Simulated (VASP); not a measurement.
# NaHF2 (R-3m) in VASP: notebook

One crystal, NaHF2, is run at these levels: PBE; tasks: single point.

All numbers are computed with VASP 6.6.1; they aren't measurements. Logs are shortened: lines on timing, memory, paths and dates and some standing lists are left out, and cuts for length are marked.

## (1) The structure

It takes space group R-3m (No. 166, trigonal). Conventional cell: a = 3.474 Å, b = 3.474 Å, c = 13.750 Å, α = 90.00°, β = 90.00°, γ = 120.00°. Na (site symmetry -3m) is surrounded by 6 F at 2.32 Å. Around F (site symmetry 3m) lie 1 H at 1.13 Å. Around H (site symmetry -3m) lie 2 F at 1.13 Å.

## (2) Single point, PBE

The input, INCAR:

```
ADDGRID = F
ALGO = Normal
EDIFF = 1E-6
ENCUT = 450
GGA = PE
ISIF = 2
ISMEAR = 0
LASPH = T
LCHARG = F
LREAL = F
LWAVE = F
NELM = 100
PREC = Accurate
SIGMA = 0.05
```

The input, KPOINTS:

```
k-points
0
Gamma
  4 4 4
```

The input, POSCAR:

```
NaHF2
1.0
    1.7370000000      1.0028574176      4.5833333333
   -1.7370000000      1.0028574176      4.5833333333
    0.0000000000     -2.0057148352      4.5833333333
Na F H
1 2 1
Direct
    0.0000000000      0.0000000000      0.0000000000
    0.5824000000      0.5824000000      0.5824000000
    0.4176000000      0.4176000000      0.4176000000
    0.5000000000      0.5000000000      0.5000000000
```

Potentials or basis: VASP PAW PBE potentials, release 64 (Na_pv, F, H).

Started as:

```sh
> cat potpaw_PBE.64/Na_pv/POTCAR potpaw_PBE.64/F/POTCAR potpaw_PBE.64/H/POTCAR > POTCAR
> mpirun -np 1 vasp_std > vasp.out
```

OUTCAR:

```text
EDIFF = 1E-6
   ENCUT = 450
   GGA = PE
   ISIF = 2
   ISMEAR = 0
   LASPH = T
   LREAL = F
   NELM = 100
   PREC = Accurate

 Found     13 irreducible k-points:

 Following reciprocal coordinates:
            Coordinates               Weight
  0.000000  0.000000  0.000000      1.000000
  0.250000 -0.000000  0.000000      6.000000
  0.500000 -0.000000  0.000000      3.000000
  0.250000  0.250000  0.000000      6.000000
  0.500000  0.250000  0.000000     12.000000
 -0.250000  0.250000  0.000000      6.000000
   k-points           NKPTS =     13   k-points in BZ     NKDIM =     13   number of bands    NBANDS=     15
   number of dos      NEDOS =    301   number of ions     NIONS =      4
   total plane-waves  NPLWV =  46656
   dimension x,y,z NGX =    36 NGY =   36 NGZ =   36
   dimension x,y,z NGXF=    72 NGYF=   72 NGZF=   72
   ions per type =               1   2   1
   NGX,Y,Z   is equivalent  to a cutoff of  11.96, 11.96, 11.96 a.u.
   NGXF,Y,Z  is equivalent  to a cutoff of  23.93, 23.93, 23.93 a.u.
 SYSTEM =  unknown system
   PREC   = accura    normal or accurate (medium, high low for compatibility)
   ISTART =      0    job   : 0-new  1-cont  2-samecut
   ICHARG =      2    charge: 1-file 2-atom 10-const
   ISPIN  =      1    spin polarized calculation?
   LNONCOLLINEAR =      F non collinear calculations
   LSORBIT =      F    spin-orbit coupling
   LASPH  =      T    aspherical Exc in radial PAW
   ENCUT  =  450.0 eV  33.07 Ry    5.75 a.u.   8.65  8.65  8.65*2*pi/ulx,y,z
   NELM   =    100;   NELMIN=  2; NELMDL= -5     # of ELM steps
   EDIFF  = 0.1E-05   stopping-criterion for ELM
   LREAL  =      F    real-space projection
   EDIFFG = 0.1E-04   stopping-criterion for IOM
   NSW    =      0    number of steps for IOM
   IBRION =     -1    ionic relax: 0-MD 1-quasi-New 2-CG
   NFREE  =      0    steps in history (QN), initial steepest desc. (CG)
   ISIF   =      2    stress and relaxation
   ISYM   =      2    0-nonsym 1-usesym 2-fastsym
   POTIM  = 0.5000    time-step for ionic-motion
   TEBEG  =    0.0;   TEEND  =   0.0 temperature during run
   PSTRESS=    0.0 pullay stress
   NELECT =      22.0000    total number of electrons
   NUPDOWN=      -1.0000    fix difference up-down
   EMIN   =  10.00;   EMAX   =-10.00  energy-range for DOS
   EFERMI =   0.00;   METHOD = LEGACY
   ISMEAR =     0;   SIGMA  =   0.05  broadening in eV -4-tet -1-fermi 0-gaus
   EFERMI_NEDOS =   21; number of points for ismear=-14 and -15
   IALGO  =     38    algorithm
   IMIX   =      4    mixing-type and parameters
     AMIX     =   0.40;   BMIX     =  1.00
     AMIX_MAG =   1.60;   BMIX_MAG =  1.00
  volume/ion in A,a.u.               =      11.98        80.82
  Fermi-wavevector in a.u.,A,eV,Ry     =   1.263063  2.386844 21.705771  1.595329
  Thomas-Fermi vector in A             =   2.396440
   LORBIT       =      0    0 simple, 1 ext, 2 COOP (PROOUT), +10 PAW based schemes
   GGA     = PE    functional components
   LHFCALC =     F    Hartree Fock is set to
   AEXX    =    0.0000 exact exchange contribution
   IVDW    =     0    specifies the selected vdW correction
   LEPSILON=     F    determine dielectric tensor
   LRPA    =     F    only Hartree local field effects (RPA)
 non-spin polarized calculation
 Gauss-broadening in eV      SIGMA  =   0.05
  energy-cutoff  :      450.00
  volume of cell :       47.90
 maximum number of plane-waves:      1046
 NGX is ok and might be reduce to    36
   NGX = 17   NGY = 17   NGZ = 17

 number of electron      21.9999998 magnetization

 Free energy of the ion-electron system (eV)
  ---------------------------------------------------
  ext. energy  EPLUGINS =         0.00000000
  ---------------------------------------------------
  free energy    TOTEN  =       -17.34353002 eV

  energy without entropy =      -17.34353002  energy(sigma->0) =      -17.34353002

 E-fermi :  -3.6570     XC(G=0):  -8.0671

 val. band max:       -3.9037980335   @ k =   0.5000   0.5000   0.5000
 cond. band min:       3.0481533119   @ k =   0.0000   0.0000   0.0000
 fundamental gap:      6.9519513454
 Fermi energy:        -3.6569623141

 k-point     1 :       0.0000    0.0000    0.0000
  band No.  band energies     occupation
      1     -24.4384      2.00000
      2     -23.3275      2.00000
      3     -22.3429      2.00000
      4     -22.3429      2.00000
      5     -22.1367      2.00000
      6      -8.8749      2.00000
      7      -4.4180      2.00000
      8      -4.4180      2.00000
      9      -4.1290      2.00000
     10      -4.1290      2.00000
     11      -4.0597      2.00000
     12       3.0482      0.00000
     13       9.3645      0.00000
     14      10.5642      0.00000
     15      13.7539      0.00000

 k-point     2 :       0.2500   -0.0000    0.0000
  band No.  band energies     occupation
      1     -24.4476      2.00000
      2     -23.2297      2.00000
      3     -22.3517      2.00000
      4     -22.3150      2.00000
      5     -22.2358      2.00000
      6      -8.7050      2.00000
      7      -5.0176      2.00000
      8      -4.5007      2.00000
      9      -4.3448      2.00000
     10      -4.1752      2.00000
     11      -4.0830      2.00000
     12       4.5469      0.00000
     13       9.6710      0.00000
     14      11.2487      0.00000
     15      11.6168      0.00000

 k-point     3 :       0.5000   -0.0000    0.0000
  band No.  band energies     occupation
      1     -24.4519      2.00000
      2     -23.1027      2.00000
      3     -22.3878      2.00000
      4     -22.3603      2.00000
      5     -22.2611      2.00000
      6      -8.5241      2.00000
      7      -5.5218      2.00000
      8      -4.5801      2.00000
      9      -4.4133      2.00000
     10      -4.2469      2.00000
     11      -4.2194      2.00000
     12       7.2333      0.00000
     13       7.9416      0.00000
     14      11.3397      0.00000
     15      11.6532      0.00000

 k-point     4 :       0.2500    0.2500    0.0000
  band No.  band energies     occupation
      1     -24.4117      2.00000
      2     -23.3025      2.00000
      3     -22.3519      2.00000
      4     -22.3366      2.00000
      5     -22.1817      2.00000
      6      -8.6333      2.00000
      7      -4.9461      2.00000
      8      -4.6117      2.00000
      9      -4.4312      2.00000
     10      -4.1976      2.00000
     11      -4.0537      2.00000
     12       4.7477      0.00000
     13       8.9709      0.00000
     14      11.4824      0.00000
     15      12.3232      0.00000

 k-point     5 :       0.5000    0.2500    0.0000
  band No.  band energies     occupation
      1     -24.3819      2.00000
      2     -23.2896      2.00000
      3     -22.3827      2.00000
      4     -22.3198      2.00000
      5     -22.1927      2.00000
      6      -8.4667      2.00000
      7      -5.2721      2.00000
      8      -4.8350      2.00000
      9      -4.4989      2.00000
     10      -4.3771      2.00000
     11      -4.1274      2.00000
     12       7.0655      0.00000
     13       9.1890      0.00000
     14      10.0209      0.00000
     15      11.3084      0.00000

 k-point     6 :      -0.2500    0.2500    0.0000
  band No.  band energies     occupation
      1     -24.4193      2.00000
      2     -23.2135      2.00000
      3     -22.3822      2.00000
      4     -22.2961      2.00000
      5     -22.2513      2.00000
      6      -8.5448      2.00000
      7      -5.2532      2.00000
      8      -4.8429      2.00000
      9      -4.4783      2.00000
     10      -4.3185      2.00000
     11      -4.1009      2.00000
     12       6.6442      0.00000
     13       9.6365      0.00000
     14      10.3700      0.00000
     15      11.7001      0.00000

 [... further k-points ...]

------------------------ aborting loop because EDIFF is reached ----------------------------------------

  FORCE on cell =-STRESS in cart. coord.  units (eV):
  Direction    XX          YY          ZZ          XY          YZ          ZX
  --------------------------------------------------------------------------------------
  -------------------------------------------------------------------------------------
  Total       -0.3419454     -0.3419454      0.6957176      0.0000000      0.0000000     -0.0000000
  in kB      -11.4365657    -11.4365657     23.2686867      0.0000000      0.0000000     -0.0000000
  external PRESSURE =       0.1318518 kB  Pullay stress =       0.0000000 kB

 VOLUME and BASIS-vectors are now :
 -----------------------------------------------------------------------------
  energy-cutoff  :      450.00
  volume of cell :       47.90
      direct lattice vectors                 reciprocal lattice vectors
     1.737000000  1.002857418  4.583333333     0.287852619  0.166191787  0.072727273
    -1.737000000  1.002857418  4.583333333    -0.287852619  0.166191787  0.072727273
     0.000000000 -2.005714835  4.583333333     0.000000000 -0.332383575  0.072727273

 POSITION                                       TOTAL-FORCE (eV/Angst)
 -----------------------------------------------------------------------------------
      0.00000      0.00000      0.00000         0.000000      0.000000      0.000000
      0.00000      0.00000      8.00800         0.000000      0.000000      0.365455
      0.00000      0.00000      5.74200         0.000000      0.000000     -0.365455
      0.00000      0.00000      6.87500         0.000000     -0.000000     -0.000000
 -----------------------------------------------------------------------------------
    total drift:                               -0.000000      0.000000      0.000000

  FREE ENERGIE OF THE ION-ELECTRON SYSTEM (eV)
  ---------------------------------------------------
  free  energy   TOTEN  =       -17.3435300178 eV

  energy  without entropy=      -17.3435300178  energy(sigma->0) =      -17.34353002
```

It took 28 s on 1 thread of AMD EPYC, shared host; peak memory 0.16 GiB.

The run converged, but some of its settings lie outside the range that counts as converged, so its numbers aren't taken as properties of the crystal.

Results:

```yaml
Free_energy: -17.3435 eV
Largest_force: 0.365 eV/Å
Band_gap_on_the_k_mesh: 6.95 eV, indirect (least direct gap 7.11 eV)
```

Caveat: the k mesh is coarse (spacing up to 0.53 Å⁻¹), so the values aren't converged; the cutoff is under 1.25 times the usual one of these potentials, so pressure, stress and relaxed cells hold a basis-set (Pulay) error.

## (3) Single point, PBE

Changes to INCAR since step 2:

```diff
@@ -13,2 +13,2 @@
 PREC = Accurate
-SIGMA = 0.05
+SIGMA = 0.5
```

KPOINTS is that of step 2.

POSCAR is that of step 2.

Potentials or basis: VASP PAW PBE potentials, release 64 (Na_pv, F, H).

Started as:

```sh
> cat potpaw_PBE.64/Na_pv/POTCAR potpaw_PBE.64/F/POTCAR potpaw_PBE.64/H/POTCAR > POTCAR
> mpirun -np 1 vasp_std > vasp.out
```

OUTCAR:

```text
EDIFF = 1E-6
   ENCUT = 450
   GGA = PE
   ISIF = 2
   ISMEAR = 0
   LASPH = T
   LREAL = F
   NELM = 100
   PREC = Accurate

 Found     13 irreducible k-points:

 Following reciprocal coordinates:
            Coordinates               Weight
  0.000000  0.000000  0.000000      1.000000
  0.250000 -0.000000  0.000000      6.000000
[... 190 lines left out ...]

  FORCE on cell =-STRESS in cart. coord.  units (eV):
  Direction    XX          YY          ZZ          XY          YZ          ZX
  --------------------------------------------------------------------------------------
  -------------------------------------------------------------------------------------
  Total       -0.3419454     -0.3419454      0.6957176      0.0000000      0.0000000      0.0000000
  in kB      -11.4365658    -11.4365658     23.2686859      0.0000000      0.0000000      0.0000000
  external PRESSURE =       0.1318514 kB  Pullay stress =       0.0000000 kB

 VOLUME and BASIS-vectors are now :
 -----------------------------------------------------------------------------
  energy-cutoff  :      450.00
  volume of cell :       47.90
      direct lattice vectors                 reciprocal lattice vectors
     1.737000000  1.002857418  4.583333333     0.287852619  0.166191787  0.072727273
    -1.737000000  1.002857418  4.583333333    -0.287852619  0.166191787  0.072727273
     0.000000000 -2.005714835  4.583333333     0.000000000 -0.332383575  0.072727273

 POSITION                                       TOTAL-FORCE (eV/Angst)
 -----------------------------------------------------------------------------------
      0.00000      0.00000      0.00000         0.000000      0.000000      0.000000
      0.00000      0.00000      8.00800         0.000000      0.000000      0.365455
      0.00000      0.00000      5.74200         0.000000     -0.000000     -0.365455
      0.00000      0.00000      6.87500        -0.000000     -0.000000      0.000000
 -----------------------------------------------------------------------------------
    total drift:                               -0.000000      0.000000      0.000000

  FREE ENERGIE OF THE ION-ELECTRON SYSTEM (eV)
  ---------------------------------------------------
  free  energy   TOTEN  =       -17.3435300175 eV

  energy  without entropy=      -17.3435300173  energy(sigma->0) =      -17.34353002
```

OSZICAR:

```text
N       E                     dE             d eps       ncg     rms          rms(c)
DAV:   1     0.194512985443E+03    0.19451E+03   -0.11842E+04   397   0.145E+03
DAV:   2    -0.662900420344E+01   -0.20114E+03   -0.19228E+03   460   0.405E+02
DAV:   3    -0.184914960458E+02   -0.11862E+02   -0.11848E+02   474   0.105E+02
DAV:   4    -0.186554648192E+02   -0.16397E+00   -0.16394E+00   488   0.133E+01
DAV:   5    -0.186585993962E+02   -0.31346E-02   -0.31345E-02   488   0.163E+00    0.689E+00
DAV:   6    -0.173488222986E+02    0.13098E+01   -0.49821E+00   460   0.188E+01    0.223E+00
DAV:   7    -0.173351399911E+02    0.13682E-01   -0.75030E-02   426   0.260E+00    0.140E+00
DAV:   8    -0.173416284737E+02   -0.64885E-02   -0.35834E-02   427   0.254E+00    0.148E-01
DAV:   9    -0.173429478981E+02   -0.13194E-02   -0.36911E-03   498   0.583E-01    0.901E-02
DAV:  10    -0.173435294496E+02   -0.58155E-03   -0.53164E-04   397   0.314E-01    0.228E-02
DAV:  11    -0.173435269741E+02    0.24755E-05   -0.38238E-05   572   0.642E-02    0.129E-02
DAV:  12    -0.173435304017E+02   -0.34275E-05   -0.15866E-05   404   0.428E-02    0.639E-03
DAV:  13    -0.173435300175E+02    0.38420E-06   -0.26306E-06   544   0.167E-02
   1 F= -.17343530E+02 E0= -.17343530E+02  d E =-.194616E-09
```

It took 29 s on 1 thread of AMD EPYC, shared host; peak memory 0.16 GiB.

The run converged, but some of its settings lie outside the range that counts as converged, so its numbers aren't taken as properties of the crystal.

Results:

| Quantity | Value |
| --- | --- |
| Free energy | -17.3435 eV |
| Largest force | 0.365 eV/Å |
| Band gap on the k mesh | 6.95 eV, indirect (least direct gap 7.11 eV) |

Caveat: the k mesh is coarse (spacing up to 0.53 Å⁻¹), so the values aren't converged; the cutoff is under 1.25 times the usual one of these potentials, so pressure, stress and relaxed cells hold a basis-set (Pulay) error.

## (4) Single point, PBE

Changes to INCAR since step 3:

```diff
@@ -13,2 +13,2 @@
 PREC = Accurate
-SIGMA = 0.5
+SIGMA = 0.2
```

KPOINTS is that of step 3.

POSCAR is that of step 3.

Started as:

```sh
> cat potpaw_PBE.64/Na_pv/POTCAR potpaw_PBE.64/F/POTCAR potpaw_PBE.64/H/POTCAR > POTCAR
> mpirun -np 1 vasp_std > vasp.out
```

It took 28 s on 1 thread of AMD EPYC, shared host; peak memory 0.16 GiB.

The run converged, but some of its settings lie outside the range that counts as converged, so its numbers aren't taken as properties of the crystal.

Results:

| Property | Result |
| --- | --- |
| Free energy | -17.3435 eV |
| Largest force | 0.365 eV/Å |
| Band gap on the k mesh | 6.95 eV, indirect (least direct gap 7.11 eV) |

Caveat: the k mesh is coarse (spacing up to 0.53 Å⁻¹), so the values aren't converged; the cutoff is under 1.25 times the usual one of these potentials, so pressure, stress and relaxed cells hold a basis-set (Pulay) error.

## (5) Single point, PBE

Changes to INCAR since step 4:

```diff
@@ -13,2 +13,2 @@
 PREC = Accurate
-SIGMA = 0.2
+SIGMA = 0.01
```

KPOINTS is that of step 4.

POSCAR is that of step 4.

Started as:

```sh
> cat potpaw_PBE.64/Na_pv/POTCAR potpaw_PBE.64/F/POTCAR potpaw_PBE.64/H/POTCAR > POTCAR
> mpirun -np 1 vasp_std > vasp.out
```

Run time: 28 s. Hardware: 1 thread of AMD EPYC, shared host; peak memory 0.16 GiB.

These settings aren't checked as converged: the numbers below hold their error.

What came out:

```yaml
Free_energy: -17.3435 eV
Largest_force: 0.365 eV/Å
Band_gap_on_the_k_mesh: 6.95 eV, indirect (least direct gap 7.11 eV)
```

Caveat: the k mesh is coarse (spacing up to 0.53 Å⁻¹), so the values aren't converged; the cutoff is under 1.25 times the usual one of these potentials, so pressure, stress and relaxed cells hold a basis-set (Pulay) error.

## (6) Single point, PBE

Changes to INCAR since step 5:

```diff
@@ -12,3 +12,3 @@
 NELM = 100
-PREC = Accurate
-SIGMA = 0.01
+PREC = Low
+SIGMA = 0.05
```

KPOINTS is that of step 5.

POSCAR is that of step 5.

Potentials or basis: VASP PAW PBE potentials, release 64 (Na_pv, F, H).

Started as:

```sh
> cat potpaw_PBE.64/Na_pv/POTCAR potpaw_PBE.64/F/POTCAR potpaw_PBE.64/H/POTCAR > POTCAR
> mpirun -np 1 vasp_std > vasp.out
```

Wall time 14 s (1 thread of AMD EPYC, shared host); peak memory 0.08 GiB.

These settings aren't checked as converged: the numbers below hold their error.

What came out:

- Free energy: -17.3659 eV
- Largest force: 0.385 eV/Å
- Band gap on the k mesh: 6.93 eV, indirect (least direct gap 7.09 eV)

Caveat: the k mesh is coarse (spacing up to 0.53 Å⁻¹), so the values aren't converged; the cutoff is under 1.25 times the usual one of these potentials, so pressure, stress and relaxed cells hold a basis-set (Pulay) error.

## (7) The reference run

An earlier run on the cell as given: functional PBE; potentials or basis VASP PAW PBE potentials, release 64 (Na_pv, F, H); cutoff 520 eV; k mesh 9 × 9 × 9; occupations fermi-dirac, width 0.05 eV; no spin polarisation.

* Pressure: 1.9 GPa
* Largest force: 0.361 eV/Å
* Band gap on the k mesh: 6.95 eV, indirect (least direct gap 7.10 eV)
